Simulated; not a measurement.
Space group Fm-3m (No. 225). a = 10.494 Å, b = 10.494 Å, c = 10.494 Å, α = 90.00°, β = 90.00°, γ = 90.00°
| atom | site | symmetry | x | y | z |
| --- | --- | --- | --- | --- | --- |
| Cs | 8c | -43m | 0.2500 | 0.2500 | 0.7500 |
| Li | 4b | m-3m | 0.5000 | 0.0000 | 0.0000 |
| In | 4a | m-3m | 0.0000 | 0.0000 | 0.0000 |
| Cl | 24e | 4m.m | 0.2444 | 0.0000 | 0.0000 |

Equation of state of this Cs₂LiInCl₆ structure (not necessarily the ground state), with shape and atoms relaxed at each volume where symmetry leaves them free. The calculation used DFT PBE, scalar-relativistic, plane waves, PAW.

Settings: cutoff 420 eV, Γ-centred mesh 4×4×4 on the computed 10-atom cell, Gaussian smearing of 0.02 eV; no spin polarisation.

```
V (Å³/atom) E − E(largest V) (meV/atom) P (GPa) gap on mesh (eV)
     25.421                        18.87     3.53              2.94
     26.287                         3.00     2.37              2.88
     27.154                        -7.17     1.42              2.83
     28.021                       -12.66     0.64              2.79
     28.887                       -14.29    -0.01              2.75
     29.754                       -12.77    -0.54              2.72
     30.621                        -8.67    -0.97              2.69
     31.776                         0.00    -1.42              2.67
```

Fit a third-order Birch–Murnaghan equation to E(V).

V0 = 28.88 Å³/atom, B0 = 19 GPa, B0' = 5.6.

Spin-orbit coupling is left out, which matters for the bands of heavy elements.

Cost: 8 runs of about 6.2 core-minutes in all, on AMD EPYC (Zen 3) (shared hosts).